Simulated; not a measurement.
Input and command of a calculation (plane waves; scalar-relativistic PAW potentials unless the input names others):

```yaml
crystal:
  lattice:
    - [2.4362226059, -1.4065654177, -0.0038816226]
    - [2.4362226059, 1.4065654177, -0.0038816226]
    - [-1.613345435, 0.0, 4.7596938931]
  atoms:
    - { symbol: Ni, position: [0.0, 0.0, 0.0] }
    - { symbol: O, position: [0.7334874257, 0.7334874257, 0.2008633467] }
    - { symbol: O, position: [0.2665125743, 0.2665125743, 0.7991366533] }
kpoints:
  mp_grid: { grid: [12, 12, 6] }
hamiltonian:
  xc: pbesol
  dispersion: d3bjatm
  hubbard: { sites: [{ species: Ni, l: d, u_eff: 6.2 }] }
scf:
  occupations: { method: gaussian, width: 0.02 }
  n_extra_bands: 32
output:
  forces: true
  eigenvalues: true
  stress: true
```

```bash
dft run input.yaml --threads 1 --pin off --max-ram 2560MiB --backend cpu --events-out ev --progress --plain --runs-dir out
```

Abridged log:
```
Basis set: ecut = 420 eV, 663 PW (Γ), exchange–correlation on 40×40×72 points (8 copies of the dense FFT grid, shifted against one another)
Bands: 47, of which v1, the nominal top of the filled ones, is band 15 counted from 1 (14 counted from 0)
Symmetry: 4 space group operations
k-points: 242 of 864
SCF iter   1: F=—  HF=-6926.190978 eV  |F-HF|=—  |Δ(HF+E_count)|=         —  Δρ=4.01e-1  dr2=4.44e1  ethr=3.10e-3  ⟨swp⟩=7.2  Hψ=47771  notcnv=0  defer=4190
SCF iter   2: F=—  HF=-7027.070321 eV  |F-HF|=—  |Δ(HF+E_count)|=    1.01e2  Δρ=1.64e0  dr2=6.66e2  ethr=3.10e-3  ⟨swp⟩=4.0  Hψ=24942  notcnv=0  defer=6160  recentre
SCF iter   3: F=—  HF=-6920.518517 eV  |F-HF|=—  |Δ(HF+E_count)|=    1.07e2  Δρ=1.26e-1  dr2=1.94e0  ethr=3.10e-3  ⟨swp⟩=4.0  Hψ=24461  notcnv=0  defer=6061
SCF iter   4: F=—  HF=-6920.836444 eV  |F-HF|=—  |Δ(HF+E_count)|=   3.18e-1  Δρ=3.10e-2  dr2=1.93e-1  ethr=3.10e-3  ⟨swp⟩=2.7  Hψ=17945  notcnv=0  defer=6091
SCF iter   5: F=—  HF=-6920.920471 eV  |F-HF|=—  |Δ(HF+E_count)|=   8.40e-2  Δρ=2.81e-2  dr2=1.57e-1  ethr=6.44e-4  ⟨swp⟩=2.0  Hψ=14956  notcnv=0  defer=6098
SCF iter   6: F=—  HF=-6920.891222 eV  |F-HF|=—  |Δ(HF+E_count)|=   2.92e-2  Δρ=1.41e-2  dr2=3.60e-2  ethr=5.25e-4  ⟨swp⟩=2.2  Hψ=9162  notcnv=0  defer=6098
SCF iter   7: F=—  HF=-6920.894322 eV  |F-HF|=—  |Δ(HF+E_count)|=   3.10e-3  Δρ=1.07e-2  dr2=2.00e-2  ethr=1.20e-4  ⟨swp⟩=2.0  Hψ=14181  notcnv=0  defer=6095
SCF iter   8: F=—  HF=-6920.896869 eV  |F-HF|=—  |Δ(HF+E_count)|=   2.55e-3  Δρ=2.59e-3  dr2=1.31e-3  ethr=6.66e-5  ⟨swp⟩=3.5  Hψ=9364  notcnv=0  defer=6095
SCF iter   9: F=—  HF=-6920.897218 eV  |F-HF|=—  |Δ(HF+E_count)|=   3.49e-4  Δρ=1.46e-3  dr2=3.99e-4  ethr=4.38e-6  ⟨swp⟩=2.7  Hψ=9735  notcnv=0  defer=6095
SCF iter  10: F=—  HF=-6920.897248 eV  |F-HF|=—  |Δ(HF+E_count)|=   2.99e-5  Δρ=6.75e-5  dr2=1.15e-6  ethr=1.33e-6  ⟨swp⟩=2.5  Hψ=9595  notcnv=0  defer=6095
SCF iter  11: F=—  HF=-6920.897249 eV  |F-HF|=—  |Δ(HF+E_count)|=   1.37e-6  Δρ=1.54e-5  dr2=4.19e-8  ethr=3.33e-10  ⟨swp⟩=10.2  Hψ=74519  notcnv=0
SCF iter  12: F=-6920.897249 eV  HF=-6920.897249 eV  |F-HF|=3.27e-10  |Δ(HF+E_count)|=   5.56e-9  Δρ=1.71e-6  dr2=4.81e-10  ethr=1.40e-10  ⟨swp⟩=2.0  Hψ=23393  notcnv=0
SCF 1 converged in 12 iterations: F = -6920.897249 eV  dr2 = 4.81e-10
SCF converged after 12 iterations
Free energy (F): -6920.897249 eV
Harris-Foulkes:  -6920.897249 eV  (|F-HF|=3.27e-10)
Internal energy: -6920.897249 eV  (E = F + TS)
E sigma→0 (E₀):  -6920.897249 eV
Fermi energy:    6.697473 eV
  E_disp       = -0.324214  (pairwise vdW)
--- Forces (eV/Å), atoms counted from 1 ---
  atom   1  Ni     0.00000000     0.00000000     0.00000000
  atom   2  O     -0.00065638     0.00000000    -0.43941613
  atom   3  O      0.00065638     0.00000000     0.43941613
--- Stress (GPa, compression-positive) ---
       -8.584574       0.000000       0.003578
        0.000000      -8.584900       0.000000
        0.003578       0.000000      -5.644157
  P = ⅓ Tr σ = -7.6045 GPa (-76.045 kbar)
Occupation matrices written to <dir>
```

Apart from outputs and the relaxation, which only the reference makes, the input differs from a reference run on usual settings in hamiltonian.dispersion: "d3bj" → "d3bjatm"; scf.n_extra_bands: not typed → 32; hamiltonian.xc: "pbe" → "pbesol"; basis.ecutwfc: 420 → not typed. The reference, at the same geometry, ended its own course with pressure -1.28 GPa, largest force 0.005 eV/Å, gap on the mesh 1.48 eV. This run converged in 12 SCF iterations with a total energy on another zero, pressure -7.60 GPa, largest force 0.439 eV/Å, gap on the mesh 1.44 eV.

The run took 13 s on 1 thread of Intel(R) Xeon(R) 6975P-C (Granite Rapids), on a shared host, peak memory 0.61 GiB.